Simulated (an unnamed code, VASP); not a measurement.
One calculation of Ti2O, two programs

```
CELL_PARAMETERS angstrom
2.95408 0.00000 0.00000
-1.47704 2.55831 0.00000
0.00000 0.00000 4.82234
ATOMIC_POSITIONS crystal
Ti 0.33333 0.66667 0.73005
Ti 0.66667 0.33333 0.26995
O 0.00000 0.00000 0.00000
```

Alike in both runs: task single point; functional PBE; k mesh 6 × 6 × 4; occupations gaussian, width 0.1 eV; no spin polarisation.

```csv
,VASP,unnamed code
version,VASP 6.6.1,unnamed code
potentials or method,"VASP PAW PBE potentials, release 64 (Ti_sv, O)","scalar-relativistic, plane waves, PAW"
plane-wave cutoff (eV),520,420
valence electrons in the cell,30,30
```

|  | VASP | unnamed code | unnamed code less VASP |
| --- | --- | --- | --- |
| gap on the k mesh at the Fermi level (eV) | none | none | - |
| pressure (GPa) | 2.5 | 2.2 | -0.23 |
| largest component of the traceless stress (GPa) | 1.49 | 1.51 | +0.018 |
| rms of the force components (eV/Å) | 0.085 | 0.104 | +0.0191 |

Atom by atom the forces differ by 0.019 eV/Å (rms over components). A gap of «none» marks a metal or a gap that the smearing closes. The unnamed code warned: «structure_snapped_to_symmetry».

Caveats: the k mesh is coarse (spacing up to 0.41 Å⁻¹), so the values aren't converged; semilocal functionals often make such compounds metallic where correlation or magnetic order opens a gap, which also shifts bond lengths.

Cost of the runs:

|  | VASP | unnamed code |
| --- | --- | --- |
| wall time | not given | 0.99 s |
| run on | 1 core | 1 thread |
| processor | AMD EPYC 7571 | AMD EPYC 7R43 (Zen 3) |
| launch command | `mpirun -np 1 vasp_std > vasp.out` | `dft run input.yaml --threads 1 --pin off --max-ram 2048MiB --backend cpu --events-out ev --progress --plain --runs-dir out` |

Each run was timed once on a shared host, so it is rough. A time includes anything else that the run computed. The unnamed code was a development build.
